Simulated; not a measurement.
LiO:

```
O Li
1.0
     2.53812    0.00000    0.00000
     0.00000    2.53812    0.00000
     0.00000    0.00000    2.53812
O Li
1 1
Cartesian
  0.0000 0.0000 0.0000
  1.2691 1.2691 1.2691
```

The cell comes from a database or a generator and needn't be the stable form of this composition.

A run of the program on this cell left the log below. Logs are shortened: lines on timing, memory, paths and dates and some standing lists are left out, and cuts for length are marked.

```text
Warning: output.stress: scf.convergence.dr2_threshold = 1e-7 eV (the SCF's general default) is looser than the 2e-10 eV advised for a printed stress (1e-10 eV for each atom of the cell: 2). What an SCF threshold leaves in a stress goes as its square root, and in the free energy as the threshold itself, and one threshold admits the most on a small cell: of the crystals measured, under no hybrid functional and no lock of the moments, on runs that ended without the residual-converged pass, on stresses that held no estimate of that error, the worst erred by over 100 MPa in a component at 1e-7 eV an atom and by under 5 at 1e-10. Set scf.convergence.dr2_threshold to 2e-10 eV or tighter. The threshold is an SCF's pass mark: one that does not reach it within its budget of iterations ends unconverged, or closes short of it on a stop that the run arms, and scf.convergence.dr2_threshold's page says what that costs each kind of run
Warning: output.stress: scf.exx.energy_threshold = 1e-6 eV is looser than the 2e-8 eV advised for a stress under a hybrid functional (1e-8 eV for each atom of the cell: 2). Every SCF of the exchange loop can meet its threshold on dr2 while the loop round them stops early: no threshold on dr2 bounds what that leaves in the stress. Set scf.exx.energy_threshold to 2e-8 eV or tighter. The threshold is the loop's pass mark: a loop that does not reach it within its budget of cycles ends unconverged, and scf.exx.energy_threshold's page has the law
exact exchange: scf.exx.singularity resolves to wigner_seitz, which cuts the screened interaction at the faces of the exchange supercell's Wigner-Seitz cell, so that each pair interacts once, at the shortest of its separations (the periodic images that this leaves out come, for a point-like exchange hole, to about 0.001 eV on a filled level). The cut falls within the interaction's reach, and what an exchange supercell this small leaves in the energy, the band gaps and, where it is computed, the pressure is not bounded here. The exchange supercell (the smallest cell that an SCF of this deck is solved on times the 5×5×5 mesh of the exchange sum) has its nearest image at L = 12.69 Å, 2.54 times the interaction's range 1/ω = 5.00 Å. A denser mesh of the exchange sum (kpoints.mp_grid; where a k-mesh is refused, the cell repeated along its short axes), shrinks what is left. The k-mesh (kpoints.mp_grid) can leave an error of its own, as it does under a semilocal functional: two runs of this structure under PBE, one on that k-mesh and one on a denser one or on the cell repeated (per cell), show about how large it is in the energy; in a metal the hybrid's can be larger than they show. Converge the k-mesh under the hybrid itself. See scf.exx.q_mesh
GPUs: using 1 of 1 available (devices: 1).
Engine: dft, x86_64-unknown-linux-gnu
Pseudopotentials: kind: paw
Pseudopotential: O, paw, valence charge 6, recommended cutoff 420 eV (normal), O.paw
Pseudopotential: Li, paw, valence charge 3, recommended cutoff 420 eV (normal), Li.paw
Functional definition: unnamed
  parameter a_1 = 0.5
  parameter omega_1 = 0.2/angstrom
  exchange = pbe_x + (-a_1)*pbe_x_sr(omega_1) + a_1*exact_x_sr(omega_1)
  correlation = pbe_c
device memory: the entry about to start is reckoned to put 0.5 GiB on a device that reports 53.0 GiB free (of which the cap on the GPU budget leaves the run 18.0 GiB)
GPU FFT provider: cuFFT
GPU libraries: cuBLAS 13.8.2, cuFFT 12.4.0, cuSOLVER 12.3.4
Crystal: 2 atoms, lattice volume = 16.351 Å³
Basis set: ecut = 420 eV, 305 PW (Γ), exchange–correlation on 36×36×36 points (8 copies of the dense FFT grid, shifted against one another)
Bands: 9, of which v1, the nominal top of the filled ones, is band 5 counted from 1 (4 counted from 0)
Symmetry: 48 space group operations
Space group: Pm-3m (ITA 221), of the structure as read, at distance tolerance 2.5e-5 Å
k-points: 10 of 125
Non-local potential: O, projectors of the file, l = 0: 2, l = 1: 2, l = 2: 1
Non-local potential: Li, projectors of the file, l = 0: 3, l = 1: 2, l = 2: 1
[... 72 lines left out ...]
Internal energy: -769.679792 eV  (E = F + TS)
E sigma→0 (E₀):  -769.682386 eV
Entropy (-TS):   -0.005189 eV (-2.594 meV/atom)
Fermi energy:    1.981935 eV
--- Per-component energies (eV) ---
  E_band       = -136.186753
  E_kinetic    = 194.177911
  E_local      = -393.841436  (includes V_loc(G=0)·N_el)
  E_nonlocal   = 12.735964
  E_hartree    = 121.070223
  E_xc         = -50.897505
  E_vxc        = -63.512814  (∫ρ·V_xc dr)
  E_exx        = -58.993430  (= α·E_x^exact, valence–valence)
  E_paw        = -149.804652  (= ΣΔE_a)
  E_vpaw       = -9.901953  (= ΣTr[D̂ρ^β])
  E_aug_tail   = 0.002207  (compensation charges beyond the density's cutoff)
  E_ewald      = -444.075927
  E_core_change = -0.053146  (= ΣΔE_core)
  E_smearing   = -0.005189  (= −TS)
  E_closure    = -0.000000  (closes the sum)
  Σ components = -769.684980   (vs F -769.684980, Δ=1.14e-13)
--- Forces (eV/Å), atoms counted from 1 ---
  atom   1  O      0.00000000    -0.00000000     0.00000000
  atom   2  Li     0.00000000     0.00000000    -0.00000000
  max |Σ_I F_I| component: 2.30e-30 eV/Å
--- Stress (GPa, compression-positive) ---
      -14.571052      -0.000000       0.000000
        0.000000     -14.571052       0.000000
        0.000000       0.000000     -14.571052
  P = ⅓ Tr σ = -14.5711 GPa (-145.711 kbar)
--- Band table (eV; the first three rows and the last of 10) ---
  k-point 0: bands = ["-47.2095", "-19.9633", "1.5177", "1.5177", "1.5177", "13.3017", "21.8873", "21.8873", "26.4332"]
  k-point 1: bands = ["-47.1906", "-19.6562", "-0.6357", "1.9163", "1.9163", "14.0287", "20.7636", "22.8584", "25.8348"]
  k-point 2: bands = ["-47.1600", "-19.0983", "-3.3578", "2.5533", "2.5533", "14.2893", "20.2887", "24.7122", "24.7122"]
  k-point 9: bands = ["-47.0803", "-17.2236", "-1.6634", "-1.4107", "-1.4107", "15.3456", "15.3456", "15.6454", "29.1665"]
```

**Question.** Write the input and the command behind it.

**Answer.** Single point with HSE06 form with a typed share of exact exchange, no spin polarisation. The files as run (others can give the same):

input
```
crystal:
  lattice:
    - [2.538121, 0.0, 0.0]
    - [0.0, 2.538121, 0.0]
    - [0.0, 0.0, 2.538121]
  atoms:
    - { symbol: O, position: [0.0, 0.0, 0.0] }
    - { symbol: Li, position: [0.5, 0.5, 0.5] }
hamiltonian:
  xc: { exchange: pbe, correlation: pbe, exx: { coeff: 0.5, omega: 0.2 } }
  pseudopotentials: { kind: paw }
kpoints:
  mp_grid: { grid: [5, 5, 5] }
scf:
  occupations: { method: fermi_dirac, width: 0.05 }
output:
  forces: true
  stress: true
  eigenvalues: true
```

Caveat: the k mesh is coarse (spacing up to 0.50 Å⁻¹), so the values aren't converged, least of all with exact exchange; the pressure holds a Pulay correction of +0.4 GPa for the finite cutoff; an odd number of electrons without spin polarisation forces a metal; a magnetic or distorted state may lie lower; the PAW data sets come from PBE, with cores solved anew for the run's functional, which leaves a small shift of forces and pressure; the thresholds are loose for stress.

A run of the calculation behind this (2 atoms in its input) took 7.4 s of wall time on 2 threads of Intel Xeon Platinum 8259CL (Skylake/Cascade Lake). The command was `dft run input.yaml --threads 2 --pin off --max-ram 5632MiB --backend cpu --events-out ev --progress --plain --runs-dir out`. The host was shared, so the time is rough. The program was a development build.
